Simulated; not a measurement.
# Magnetic orders of Mn3SnN

All numbers below come from DFT PBE, scalar-relativistic, plane waves, PAW.

```xyz
5
Lattice="4.0600 0.0000 0.0000 0.0000 4.0600 0.0000 0.0000 0.0000 4.0600" Properties=species:S:1:pos:R:3 pbc="T T T"
Mn    0.0000    2.0300    2.0300
Mn    2.0300    0.0000    2.0300
Mn    2.0300    2.0300    0.0000
Sn    0.0000    0.0000    0.0000
N     2.0300    2.0300    2.0300
```

```
plane-wave cutoff                               : 420 eV
Γ-centred k-mesh                                : 10×10×10
occupation rule                                 : Gaussian smearing, 0.1 eV
list of starting moments (μB, in atom order)    : 4 4 4 0 0
check for lower electronic states after the SCF : off
```

Each order was relaxed in cell and atoms. Site moments are spin moments in atom-centred spheres that scale with the neighbour distance. The states are those that the runs reached from these starts; a lower one can exist. No antiferromagnetic start is among these.

| start | ends | energy above lowest (meV/atom) | site moments (μB) | gap on mesh (eV) | volume (Å³/atom) |
| --- | --- | --- | --- | --- | --- |
| no spin | non-magnetic | 56.6 | none over 0.05 | metal | 11.45 |
| ferromagnetic | ferromagnetic | 0.00 | Mn +0.90 (×3), Sn -0.08, N -0.08 | metal | 11.59 |

Cost: 2 runs of about 5.9 core-minutes in all, on Arm Neoverse V1 (shared hosts).